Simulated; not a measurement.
Input file:

```yaml
crystal:
  lattice:
    - [7.1741418864, 0.0, 0.0]
    - [-3.5870709432, 6.212989124, 0.0]
    - [0.0, 0.0, 29.5761632194]
  atoms:
    - { symbol: O, position: [0.5, 0.5, 0.2704880934] }
    - { symbol: O, position: [0.5, 0.0, 0.2704880934] }
    - { symbol: O, position: [0.0, 0.5, 0.2704880934] }
    - { symbol: O, position: [0.0, 0.0, 0.2704880934] }
    - { symbol: Hf, position: [0.3333333333, 0.1666666667, 0.2952447796] }
    - { symbol: Hf, position: [0.3333333333, 0.6666666667, 0.2952447796] }
    - { symbol: Hf, position: [0.8333333333, 0.1666666667, 0.2952447796] }
    - { symbol: Hf, position: [0.8333333333, 0.6666666667, 0.2952447796] }
    - { symbol: O, position: [0.6666666667, 0.3333333333, 0.3200014658] }
    - { symbol: O, position: [0.6666666667, 0.8333333333, 0.3200014658] }
    - { symbol: O, position: [0.1666666667, 0.3333333333, 0.3200014658] }
    - { symbol: O, position: [0.1666666667, 0.8333333333, 0.3200014658] }
    - { symbol: O, position: [0.8333333333, 0.6666666667, 0.369514838] }
    - { symbol: O, position: [0.8333333333, 0.1666666667, 0.369514838] }
    - { symbol: O, position: [0.3333333333, 0.6666666667, 0.369514838] }
    - { symbol: O, position: [0.3333333333, 0.1666666667, 0.369514838] }
    - { symbol: Hf, position: [0.6666666667, 0.3333333333, 0.3942715242] }
    - { symbol: Hf, position: [0.6666666667, 0.8333333333, 0.3942715242] }
    - { symbol: Hf, position: [0.1666666667, 0.3333333333, 0.3942715242] }
    - { symbol: Hf, position: [0.1666666667, 0.8333333333, 0.3942715242] }
    - { symbol: O, position: [0.0, 0.5, 0.4190282103] }
    - { symbol: O, position: [0.0, 0.0, 0.4190282103] }
    - { symbol: O, position: [0.5, 0.5, 0.4190282103] }
    - { symbol: O, position: [0.5, 0.0, 0.4190282103] }
    - { symbol: O, position: [0.1677567041, 0.83389063, 0.4674648196] }
    - { symbol: O, position: [0.1677567041, 0.33389063, 0.4674648196] }
    - { symbol: O, position: [0.6677567041, 0.83389063, 0.4674648196] }
    - { symbol: O, position: [0.6677567041, 0.33389063, 0.4674648196] }
    - { symbol: Hf, position: [-0.0062534455, 0.4965875438, 0.4922924183] }
    - { symbol: Hf, position: [-0.0062534455, -0.0034124562, 0.4922924183] }
    - { symbol: Hf, position: [0.4937465545, 0.4965875438, 0.4922924183] }
    - { symbol: Hf, position: [0.4937465545, -0.0034124562, 0.4922924183] }
    - { symbol: O, position: [0.3382733419, 0.6691187703, 0.5177099381] }
    - { symbol: O, position: [0.3382733419, 0.1691187703, 0.5177099381] }
    - { symbol: O, position: [0.8382733419, 0.6691187703, 0.5177099381] }
    - { symbol: O, position: [0.8382733419, 0.1691187703, 0.5177099381] }
    - { symbol: O, position: [0.0516614793, 0.5295767623, 0.5785694767] }
    - { symbol: O, position: [0.0516614793, 0.0295767623, 0.5785694767] }
    - { symbol: O, position: [0.5516614793, 0.5295767623, 0.5785694767] }
    - { symbol: O, position: [0.5516614793, 0.0295767623, 0.5785694767] }
    - { symbol: H, position: [1.0208007942, 0.6391847316, 0.5896149566] }
    - { symbol: H, position: [1.0208007942, 0.1391847316, 0.5896149566] }
    - { symbol: H, position: [0.5208007942, 0.6391847316, 0.5896149566] }
    - { symbol: H, position: [0.5208007942, 0.1391847316, 0.5896149566] }
    - { symbol: H, position: [0.2015852906, 0.612432719, 0.5659404071] }
    - { symbol: H, position: [0.2015852906, 0.112432719, 0.5659404071] }
    - { symbol: H, position: [0.7015852906, 0.612432719, 0.5659404071] }
    - { symbol: H, position: [0.7015852906, 0.112432719, 0.5659404071] }
    - { symbol: Si, position: [0.2708007942, 0.3891847316, 0.6842857893] }
    - { symbol: F, position: [0.3929352531, 0.6274047558, 0.7019790917] }
    - { symbol: F, position: [0.3868914243, 0.2670550121, 0.7019790917] }
    - { symbol: F, position: [0.2708007942, 0.3891847316, 0.6312025009] }
    - { symbol: F, position: [0.0325757053, 0.273094427, 0.7019790917] }
basis:
  ecutwfc: 420
kpoints:
  mp_grid: { grid: [3, 3, 1] }
hamiltonian:
  xc: pbe
  dispersion: d3bj
scf:
  occupations: { method: gaussian, width: 0.05 }
output:
  forces: true
  eigenvalues: true
  write_density: true
  write_potential: true
  elf: true
  volumetric_format: npy
relax:
  adjacent_minimum: "off"
  f_tol: 0.04
  max_steps: 100
  constraints:
    - { sites: [0, 1, 2, 3, 4, 5, 6, 7, 8, 9, 10, 11, 12, 13, 14, 15, 16, 17, 18, 19, 20, 21, 22, 23] }
efield:
  axis: 3
  dipole_correction: true
  ramp_width: 0.04
```

Command:
```bash
dft run input.yaml --threads 8 --pin off --max-ram 20480MiB --backend cpu --events-out ev --progress --plain --runs-dir out
```

Theory: DFT PBE+D3(BJ), scalar-relativistic, plane waves, PAW.

From the run's log, abridged (iterations and final results):

```
SCF iter   1: F=—  HF=-208611.981474 eV  |F-HF|=—  |Δ(HF+E_count)|=         —  Δρ=2.92e-3  dr2=1.81e-1  ethr=1.77e-3  p=-0.172 e·Å  D=-2.35e-2 V/Å  ΔV_dip=0.70 eV  dr2_dipole=3.26e-2  V_vac-E_F(+/−)=4.92/4.23 eV  ⟨swp⟩=7.2  Hψ=6187  notcnv=0  defer=87
efield: sawtooth ramp at fractional position 0.9662 (placed from the atoms, in the widest stretch of the axis that holds none; the zero of the levels goes with the place), width 0.0400; the density the first Hamiltonian is built on has a dipole p = -0.172 e·Å; the dipole correction subtracts the counter field D = -2.35e-2 V/Å, which shifts the + side's vacuum level by +0.70 eV against the − side's; the planar-averaged density in the ramp window peaks in size at 1.5e-5 e/Å³
SCF iter   2: F=—  HF=-208611.956125 eV  |F-HF|=—  |Δ(HF+E_count)|=   2.53e-2  Δρ=1.75e-3  dr2=4.14e-2  ethr=3.48e-5  p=0.010 e·Å  D=1.32e-3 V/Å  ΔV_dip=-0.04 eV  dr2_dipole=1.92e-3  V_vac-E_F(+/−)=4.31/4.35 eV  ⟨swp⟩=3.0  Hψ=3115  notcnv=0  defer=226
SCF iter   3: F=—  HF=-208611.948151 eV  |F-HF|=—  |Δ(HF+E_count)|=   7.97e-3  Δρ=7.91e-4  dr2=1.14e-2  ethr=7.97e-6  p=0.069 e·Å  D=9.45e-3 V/Å  ΔV_dip=-0.28 eV  dr2_dipole=5.60e-4  V_vac-E_F(+/−)=4.13/4.41 eV  ⟨swp⟩=2.0  Hψ=2763  notcnv=0  defer=224
SCF iter   4: F=—  HF=-208611.946225 eV  |F-HF|=—  |Δ(HF+E_count)|=   1.93e-3  Δρ=3.21e-4  dr2=1.18e-3  ethr=2.19e-6  p=0.117 e·Å  D=1.61e-2 V/Å  ΔV_dip=-0.48 eV  dr2_dipole=1.37e-8  V_vac-E_F(+/−)=4.00/4.47 eV  ⟨swp⟩=3.0  Hψ=2338  notcnv=0  defer=224
SCF iter   5: F=—  HF=-208611.946271 eV  |F-HF|=—  |Δ(HF+E_count)|=   4.59e-5  Δρ=1.67e-4  dr2=3.03e-4  ethr=2.27e-7  p=0.123 e·Å  D=1.69e-2 V/Å  ΔV_dip=-0.50 eV  dr2_dipole=1.53e-8  V_vac-E_F(+/−)=3.98/4.47 eV  ⟨swp⟩=2.8  Hψ=2786  notcnv=0  defer=222
SCF iter   6: F=-208611.946269 eV  HF=-208611.946270 eV  |F-HF|=7.26e-7  |Δ(HF+E_count)|=   1.45e-6  Δρ=5.01e-5  dr2=2.64e-5  ethr=7.69e-9  p=0.123 e·Å  D=1.69e-2 V/Å  ΔV_dip=-0.50 eV  dr2_dipole=1.07e-6  V_vac-E_F(+/−)=3.97/4.48 eV  ⟨swp⟩=26.0  Hψ=19411  notcnv=0
SCF 1 converged in 6 iterations: F = -208611.946269 eV  dr2 = 2.64e-5
  Residual-converged pass: ⟨swp⟩=1.0  Hψ=1585  notcnv=0  max |occ|·‖R‖ = 6.9e-9 eV (tolerance 1.0e-8 eV) dr2=2.64e-5  dr2_onsite=2.84e-6  max |Δocc| = 0.0e0
relax step   1: F+E_penalty+E_count = -208611.94626893 eV  Δ(F+E_penalty+E_count) = +0.000e0 eV  max|allowed force component| = 6.208e-1 eV/Å  Δτ_max = 0.0000 Å  (6 SCF iters, dr2 threshold 4.00e-5 eV, accepted)
Initial density: handed on by an earlier stage of this run
Initial wavefunctions: those handed on with the density
SCF iter   1: F=—  HF=-208612.198370 eV  |F-HF|=—  |Δ(HF+E_count)|=         —  Δρ=1.04e-2  dr2=5.20e-1  ethr=9.72e-5  p=0.123 e·Å  D=1.69e-2 V/Å  ΔV_dip=-0.50 eV  dr2_dipole=3.87e-5  V_vac-E_F(+/−)=3.98/4.48 eV  ⟨swp⟩=1.4  Hψ=6253  notcnv=0  defer=136
efield: sawtooth ramp at fractional position 0.9662 (handed on by an earlier solve), width 0.0400; the density the first Hamiltonian is built on has a dipole p = 0.123 e·Å; the dipole correction subtracts the counter field D = 1.69e-2 V/Å, which shifts the + side's vacuum level by -0.50 eV against the − side's; the planar-averaged density in the ramp window peaks in size at 1.7e-6 e/Å³
SCF iter   2: F=—  HF=-208612.124681 eV  |F-HF|=—  |Δ(HF+E_count)|=   7.37e-2  Δρ=5.13e-3  dr2=1.17e-1  ethr=9.72e-5  p=0.119 e·Å  D=1.63e-2 V/Å  ΔV_dip=-0.48 eV  dr2_dipole=2.60e-6  V_vac-E_F(+/−)=4.00/4.48 eV  ⟨swp⟩=2.0  Hψ=2432  notcnv=0  defer=136
SCF iter   3: F=—  HF=-208612.124520 eV  |F-HF|=—  |Δ(HF+E_count)|=   1.61e-4  Δρ=1.16e-3  dr2=1.20e-2  ethr=2.24e-5  p=0.123 e·Å  D=1.69e-2 V/Å  ΔV_dip=-0.50 eV  dr2_dipole=1.24e-7  V_vac-E_F(+/−)=3.99/4.48 eV  ⟨swp⟩=2.8  Hψ=2427  notcnv=0  defer=136
SCF iter   4: F=—  HF=-208612.123206 eV  |F-HF|=—  |Δ(HF+E_count)|=   1.31e-3  Δρ=4.32e-4  dr2=1.91e-3  ethr=2.30e-6  p=0.126 e·Å  D=1.72e-2 V/Å  ΔV_dip=-0.51 eV  dr2_dipole=9.07e-9  V_vac-E_F(+/−)=3.97/4.48 eV  ⟨swp⟩=3.0  Hψ=3005  notcnv=0  defer=155
SCF iter   5: F=—  HF=-208612.123131 eV  |F-HF|=—  |Δ(HF+E_count)|=   7.47e-5  Δρ=1.75e-4  dr2=2.58e-4  ethr=3.68e-7  p=0.127 e·Å  D=1.74e-2 V/Å  ΔV_dip=-0.52 eV  dr2_dipole=9.41e-8  V_vac-E_F(+/−)=3.96/4.48 eV  ⟨swp⟩=3.0  Hψ=2387  notcnv=0  defer=155
SCF iter   6: F=-208612.123110 eV  HF=-208612.123103 eV  |F-HF|=6.74e-6  |Δ(HF+E_count)|=   2.84e-5  Δρ=3.71e-5  dr2=1.08e-5  ethr=4.63e-9  p=0.127 e·Å  D=1.75e-2 V/Å  ΔV_dip=-0.52 eV  dr2_dipole=1.88e-8  V_vac-E_F(+/−)=3.96/4.48 eV  ⟨swp⟩=24.8  Hψ=18863  notcnv=0
SCF 2 converged in 6 iterations: F = -208612.123110 eV  dr2 = 1.08e-5
  Residual-converged pass: ⟨swp⟩=1.0  Hψ=1585  notcnv=0  max |occ|·‖R‖ = 7.0e-9 eV (tolerance 1.0e-8 eV) dr2=1.08e-5  dr2_onsite=2.70e-7  max |Δocc| = 0.0e0
relax step   2: F+E_penalty+E_count = -208612.12310961 eV  Δ(F+E_penalty+E_count) = -1.768e-1 eV  max|allowed force component| = 2.265e-1 eV/Å  Δτ_max = 0.1934 Å  (6 SCF iters, dr2 threshold 2.41e-5 eV, accepted)
SCF iter   1: F=—  HF=-208612.203470 eV  |F-HF|=—  |Δ(HF+E_count)|=         —  Δρ=7.80e-3  dr2=2.86e-1  ethr=6.66e-4  p=0.127 e·Å  D=1.75e-2 V/Å  ΔV_dip=-0.52 eV  dr2_dipole=1.96e-5  V_vac-E_F(+/−)=3.98/4.50 eV  ⟨swp⟩=4.0  Hψ=4774  notcnv=0  defer=83
efield: sawtooth ramp at fractional position 0.9662 (handed on by an earlier solve), width 0.0400; the density the first Hamiltonian is built on has a dipole p = 0.127 e·Å; the dipole correction subtracts the counter field D = 1.75e-2 V/Å, which shifts the + side's vacuum level by -0.52 eV against the − side's; the planar-averaged density in the ramp window peaks in size at 5.8e-7 e/Å³
SCF iter   2: F=—  HF=-208612.171440 eV  |F-HF|=—  |Δ(HF+E_count)|=   3.20e-2  Δρ=4.00e-3  dr2=7.18e-2  ethr=5.49e-5  p=0.122 e·Å  D=1.67e-2 V/Å  ΔV_dip=-0.49 eV  dr2_dipole=7.53e-6  V_vac-E_F(+/−)=4.00/4.49 eV  ⟨swp⟩=2.0  Hψ=2876  notcnv=0  defer=120
   ...
--- Per-component energies (eV) ---
  E_band       = -6817.883147
  E_kinetic    = 10923.703716
  E_local      = -1175366.009724  (includes V_loc(G=0)·N_el)
  E_nonlocal   = -13247.908422
  E_hartree    = 580720.573677
  E_xc         = -6104.184919
  E_vxc        = -6369.107721  (∫ρ·V_xc dr)
  E_paw        = -88863.681588  (= ΣΔE_a)
  E_vpaw       = 15848.784239  (= ΣTr[D̂ρ^β])
  E_aug_tail   = 0.068530  (compensation charges beyond the density's cutoff)
  E_efield     = 0.008629  (sawtooth field / dipole correction)
  E_vefield    = -48.555603  (∫n·V_field dr)
  E_ewald      = 483332.108129
  E_disp       = -7.715524  (pairwise vdW)
  E_smearing   =  0.000000  (= −TS)
--- Forces (eV/Å), atoms counted from 1 ---
  atom   1  O      0.03523215     0.01462755    -0.69205910
  atom   2  O     -0.00716672     0.00269880    -0.69585731
  atom   3  O     -0.03450466     0.02240942    -0.69561152
  atom   4  O      0.00736876    -0.03793226    -0.69651622
  atom   5  Hf    -0.08727982     0.04582528     0.93403334
  atom   6  Hf     0.00668616    -0.09319151     0.95005996
  atom   7  Hf     0.08590857     0.03821224     0.95099555
  atom   8  Hf    -0.00757212     0.00740470     0.89897080
  atom   9  O      0.01081415    -0.00435157     0.50109008
  atom  10  O      0.00584998     0.02297131     0.43770243
  atom  11  O     -0.00761161    -0.01508439     0.06135629
  atom  12  O     -0.00820051     0.00375166     0.50503880
  atom  13  O     -0.17338540    -0.00583074    -0.44905648
  atom  14  O      0.01122475    -0.06994205    -0.43039128
  atom  15  O      0.17638807    -0.05428904    -0.42992784
  atom  16  O     -0.03946982     0.13321992    -0.41061053
  atom  17  Hf     0.78053784    -0.44310132     0.03178093
  atom  18  Hf    -0.37419491     0.69819462    -0.06847116
  atom  19  Hf    -0.64288950     0.06539901    -0.37828480
  atom  20  Hf     0.36296697    -0.22326386    -0.46267264
  atom  21  O     -0.35065495     0.77032191     0.11350958
  atom  22  O      0.53351955    -0.80164984    -0.54916972
  atom  23  O      0.59169424     0.30036621     1.15557370
  atom  24  O     -0.87324628    -0.38028969    -0.58813093
  atom  25  O      0.00126983    -0.00304826    -0.00241190
  atom  26  O      0.00047799     0.01428946     0.00685999
  atom  27  O      0.00120804    -0.00347121    -0.00572974
  atom  28  O     -0.00057606     0.00766384     0.00124950
  atom  29  Hf     0.00683773    -0.01340590     0.00906413
  atom  30  Hf    -0.00362221    -0.00750363     0.01183770
  atom  31  Hf    -0.00202186    -0.00577183    -0.01061677
  atom  32  Hf    -0.00749375    -0.00536678    -0.00605876
  atom  33  O      0.00545674     0.00713085     0.00612140
  atom  34  O      0.00221764    -0.00429926    -0.00048305
  atom  35  O     -0.00480608     0.01144291     0.00612604
  atom  36  O     -0.01043846    -0.00841853     0.00964115
  atom  37  O      0.00715869    -0.00355281    -0.00033772
  atom  38  O      0.00065715     0.02358380     0.02854887
  atom  39  O      0.00574657     0.00537452    -0.00751561
  atom  40  O      0.00744664     0.00504091    -0.01593583
  atom  41  H      0.00590669    -0.00651194     0.00155913
  atom  42  H      0.00562488    -0.01537241    -0.02731141
  atom  43  H     -0.00350484    -0.00576663     0.00817700
  atom  44  H     -0.00579977     0.00519540     0.01343668
  atom  45  H     -0.01428140     0.00933300    -0.00625345
  atom  46  H     -0.00526939    -0.00686250    -0.00162573
  atom  47  H     -0.00006243    -0.00423274    -0.00648422
  atom  48  H      0.01084746     0.00316936    -0.01927281
  atom  49  Si    -0.01594160     0.00576296     0.01646293
  atom  50  F     -0.01172865    -0.03273616    -0.01250858
  atom  51  F      0.00781499     0.01281394     0.00241855
  atom  52  F      0.01917558     0.01163834     0.00842514
  atom  53  F     -0.00432299     0.00739580    -0.00076815
--- Band table (eV; the first three rows and the last of 5) ---
  k-point 0: bands = ["-60.4527", "-60.4477", "-60.4047", "-60.3876", "-60.3780", "-60.3723", "-60.3686", "-60.2872", "-60.2479", "-60.2125", "-60.0829", "-60.0680", "-29.4013", "-29.3755", "-29.3438", "-29.3105", "-29.2629", "-29.2536", "-29.2185", "-29.1852", "-29.1420", "-29.1308", "-29.1277", "-29.1232", "-29.1194", "-29.1153", "-29.0893", "-29.0503", "-29.0461", "-29.0417", "-29.0203", "-29.0080", "-28.9727", "-28.9314", "-28.9264", "-28.9140", "-28.9116", "-28.9082", "-28.8866", "-28.8778", "-28.8517", "-28.8503", "-28.8469", "-28.8127", "-28.7879", "-28.7413", "-28.6961", "-28.6810", "-23.2207", "-22.6420", "-22.3970", "-21.3555", "-19.3665", "-19.1571", "-18.7479", "-17.9087", "-17.6 ...
  k-point 1: bands = ["-60.4514", "-60.4489", "-60.4048", "-60.3867", "-60.3781", "-60.3726", "-60.3692", "-60.2872", "-60.2479", "-60.2126", "-60.0829", "-60.0680", "-29.3402", "-29.3351", "-29.2972", "-29.2804", "-29.2406", "-29.2332", "-29.1853", "-29.1649", "-29.1453", "-29.1379", "-29.1238", "-29.1139", "-29.1005", "-29.0926", "-29.0751", "-29.0720", "-29.0411", "-29.0359", "-29.0273", "-28.9955", "-28.9828", "-28.9695", "-28.9573", "-28.9517", "-28.9414", "-28.9270", "-28.9175", "-28.8999", "-28.8920", "-28.8649", "-28.8381", "-28.8106", "-28.7938", "-28.7713", "-28.7527", "-28.6940", "-23.2199", "-22.6422", "-22.3974", "-21.3553", "-19.3689", "-19.1519", "-18.7539", "-17.7565", "-17.4 ...
  k-point 2: bands = ["-60.4525", "-60.4477", "-60.4049", "-60.3867", "-60.3783", "-60.3722", "-60.3694", "-60.2871", "-60.2480", "-60.2126", "-60.0826", "-60.0682", "-29.3662", "-29.3094", "-29.2972", "-29.2796", "-29.2397", "-29.2248", "-29.1871", "-29.1578", "-29.1491", "-29.1410", "-29.1303", "-29.1113", "-29.1077", "-29.0837", "-29.0689", "-29.0631", "-29.0545", "-29.0464", "-29.0326", "-28.9997", "-28.9781", "-28.9658", "-28.9568", "-28.9504", "-28.9381", "-28.9242", "-28.9011", "-28.8984", "-28.8870", "-28.8681", "-28.8633", "-28.8324", "-28.7962", "-28.7651", "-28.7223", "-28.7050", "-23.2199", "-22.6427", "-22.3973", "-21.3553", "-19.3621", "-19.1595", "-18.7471", "-17.7556", "-17.4 ...
  k-point 4: bands = ["-60.4514", "-60.4488", "-60.4048", "-60.3869", "-60.3774", "-60.3736", "-60.3688", "-60.2871", "-60.2480", "-60.2126", "-60.0826", "-60.0682", "-29.3410", "-29.3223", "-29.3001", "-29.2875", "-29.2415", "-29.2371", "-29.1845", "-29.1659", "-29.1533", "-29.1394", "-29.1259", "-29.1173", "-29.0985", "-29.0872", "-29.0743", "-29.0681", "-29.0484", "-29.0298", "-29.0177", "-28.9908", "-28.9792", "-28.9655", "-28.9551", "-28.9477", "-28.9415", "-28.9342", "-28.9015", "-28.8973", "-28.8907", "-28.8652", "-28.8574", "-28.8376", "-28.8045", "-28.7589", "-28.7364", "-28.6993", "-23.2196", "-22.6430", "-22.3970", "-21.3551", "-19.3624", "-19.1596", "-18.7536", "-17.7437", "-17.4 ...
--- Relaxed structure (60 steps of the walk, 58 accepted, 0 SCFs on fresh bases) ---
  F+E_penalty+E_count = -208613.03749478 eV   max|allowed force component| = 3.274e-2 eV/Å
  atoms:
    - { symbol: O, position: [0.5, 0.5, 0.2704880934] }
    - { symbol: O, position: [0.5, 0.0, 0.2704880934] }
    - { symbol: O, position: [0.0, 0.5, 0.2704880934] }
    - { symbol: O, position: [0.0, 0.0, 0.2704880934] }
    - { symbol: Hf, position: [0.33333333, 0.16666666, 0.29524477] }
    - { symbol: Hf, position: [0.3333333333, 0.6666666667, 0.29524477] }
    - { symbol: Hf, position: [0.8333333333, 0.16666666, 0.29524477] }
    - { symbol: Hf, position: [0.8333333333, 0.6666666667, 0.29524477] }
    - { symbol: O, position: [0.66666666, 0.33333333, 0.3200014658] }
    - { symbol: O, position: [0.66666666, 0.83333333, 0.3200014658] }
    - { symbol: O, position: [0.16666666, 0.33333333, 0.3200014658] }
    - { symbol: O, position: [0.16666666, 0.83333333, 0.3200014658] }
    - { symbol: O, position: [0.8333333333, 0.6666666667, 0.369514838] }
    - { symbol: O, position: [0.8333333333, 0.16666666, 0.369514838] }
    - { symbol: O, position: [0.3333333333, 0.6666666667, 0.369514838] }
    - { symbol: O, position: [0.33333333, 0.16666666, 0.369514838] }
    - { symbol: Hf, position: [0.66666666, 0.33333333, 0.3942715242] }
    - { symbol: Hf, position: [0.66666666, 0.83333333, 0.3942715242] }
    - { symbol: Hf, position: [0.16666666, 0.33333333, 0.3942715242] }
    - { symbol: Hf, position: [0.16666666, 0.83333333, 0.3942715242] }
    - { symbol: O, position: [0.0, 0.5, 0.41902821] }
    - { symbol: O, position: [0.0, 0.0, 0.41902821] }
    - { symbol: O, position: [0.5, 0.5, 0.41902821] }
    - { symbol: O, position: [0.5, 0.0, 0.41902821] }
    - { symbol: O, position: [0.16624313, 0.83804490, 0.47001757] }
    - { symbol: O, position: [0.15315700, 0.32175648, 0.46468837] }
    - { symbol: O, position: [0.68313183, 0.87415790, 0.46946336] }
    - { symbol: O, position: [0.67729128, 0.31254238, 0.47106943] }
    - { symbol: Hf, position: [0.00289917, 0.50370140, 0.49608205] }
    - { symbol: Hf, position: [0.00207668, 0.00369588, 0.49010445] }
    - { symbol: Hf, position: [0.49394584, 0.49200414, 0.49194897] }
    - { symbol: Hf, position: [0.47739400, -0.01207634, 0.49423424] }
    - { symbol: O, position: [0.33478191, 0.65026866, 0.51063533] }
    - { symbol: O, position: [0.33455384, 0.18246756, 0.51961669] }
    - { symbol: O, position: [0.81765319, 0.66575193, 0.51461614] }
    - { symbol: O, position: [0.92795107, 0.20680875, 0.53129068] }
    - { symbol: O, position: [0.02233389, 0.56921471, 0.57273561] }
    - { symbol: O, position: [0.08241677, -0.04018760, 0.59150414] }
    - { symbol: O, position: [0.58039405, 0.65891768, 0.58445758] }
    - { symbol: O, position: [0.55002931, -0.01310411, 0.56491051] }
    - { symbol: H, position: [1.05150880, 0.71450648, 0.58250228] }
    - { symbol: H, position: [1.06419922, 0.00374541, 0.62152053] }
    - { symbol: H, position: [0.56255190, 0.79549661, 0.57995811] }
    - { symbol: H, position: [0.53147270, 0.07699672, 0.58692709] }
    - { symbol: H, position: [0.12041883, 0.53873192, 0.59002091] }
    - { symbol: H, position: [0.20882953, 0.08153837, 0.57704810] }
    - { symbol: H, position: [0.71701312, 0.68830150, 0.56962511] }
    - { symbol: H, position: [0.81118366, 0.14309642, 0.55431331] }
    - { symbol: Si, position: [0.51259919, 0.51331295, 0.64156402] }
    - { symbol: F, position: [0.71805822, 0.72482866, 0.66176697] }
    - { symbol: F, position: [0.55069812, 0.33671840, 0.61473938] }
    - { symbol: F, position: [0.28281539, 0.50533939, 0.63415491] }
    - { symbol: F, position: [0.43830952, 0.37742204, 0.68822375] }
```

The relaxation met its thresholds.

It took 28 min on 8 threads of Intel(R) Xeon(R) 6975P-C (Granite Rapids) (shared host), peak memory 8.2 GiB.

Spin–orbit coupling is left out, which can shift energies with elements as heavy as these.